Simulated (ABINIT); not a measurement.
SnS:

```
Sn S
1.0
     0.00000    2.90000    2.90000
     2.90000    0.00000    2.90000
     2.90000    2.90000    0.00000
Sn S
1 1
Cartesian
  2.9000 2.9000 2.9000
  0.0000 0.0000 0.0000
```

Measurements of this composition are mostly on another form, of space group No. 62.

Base run:

- Program: ABINIT 10.8.3 (patched build)
- Functional: PBEsol
- Potentials or basis: JTH PAW PBE v2.0
- Cutoff: 599 eV
- k mesh: 8 × 8 × 8
- Occupations: fermi-dirac, width 0.05 eV
- Spin: no spin polarisation

Its results: pressure -1.8 GPa.

Question: The run is repeated on the same cell with these changes: functional from PBEsol to r2SCAN; cutoff from 599 eV to 707 eV; fine-grid cutoff from 1197.3 eV to 1306.15 eV. What comes out?

Answer: Pressure 0.0 GPa.

Caveats: the PAW data sets were made with another functional, which shifts forces and pressure a little.

Wall-clock times with 2 atoms in the input: PBEsol band structure, 1.9 min; r2SCAN band structure, 6.7 min. They ran on one thread of Arm Neoverse V1. Each time covers all that its run computed. The hosts were shared with other jobs, which can slow a run.
